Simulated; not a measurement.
## Mg₂B₂O₅ at several levels of theory

One geometry, relaxed with PBE, and single points on it; plane waves with PAW potentials, scalar-relativistic unless the row names spin-orbit coupling. No spin polarisation. Meshes are on the primitive cell of 18 atoms. Gaps are the least over mesh and band path; pressure is positive in compression. Smearing is Gaussian, 0.02 eV.

```
Mg B O
1.0
     3.16353    0.00864   -0.00778
    -0.21609    6.21129   -0.02290
    -0.09384   -2.32904    9.01724
Mg B O
4 4 10
Direct
  0.23458 0.37164 0.10234
  0.76542 0.62836 0.89766
  0.73288 0.21145 0.35636
  0.26712 0.78855 0.64364
  0.33889 0.87964 0.16935
  0.66111 0.12036 0.83065
  0.70000 0.68152 0.35614
  0.30000 0.31848 0.64386
  0.26490 0.69608 0.05354
  0.73510 0.30392 0.94646
  0.76656 0.72467 0.50428
  0.23344 0.27533 0.49572
  0.74193 0.47682 0.25831
  0.25807 0.52318 0.74169
  0.56865 0.86185 0.29941
  0.43135 0.13815 0.70059
  0.22842 0.09332 0.18113
  0.77158 0.90668 0.81887
```

```csv
level,cutoff (eV),k mesh,gap (eV),pressure (GPa),rough cost with bands (core-min)
PBE,420,8×4×4,5.10,0.0,6
```

Task: What do r2SCAN, LDA give on the same cell?

Result:
```csv
level,cutoff (eV),k mesh,gap (eV),pressure (GPa),rough cost with bands (core-min)
r2SCAN,500,8×4×4,5.79,-4.9,10
LDA,420,8×4×4,4.90,-8.8,6
```

Hardware used for the timed runs behind this: 4 threads of Arm Neoverse V1. The hosts were shared with other jobs. The program was a development build.
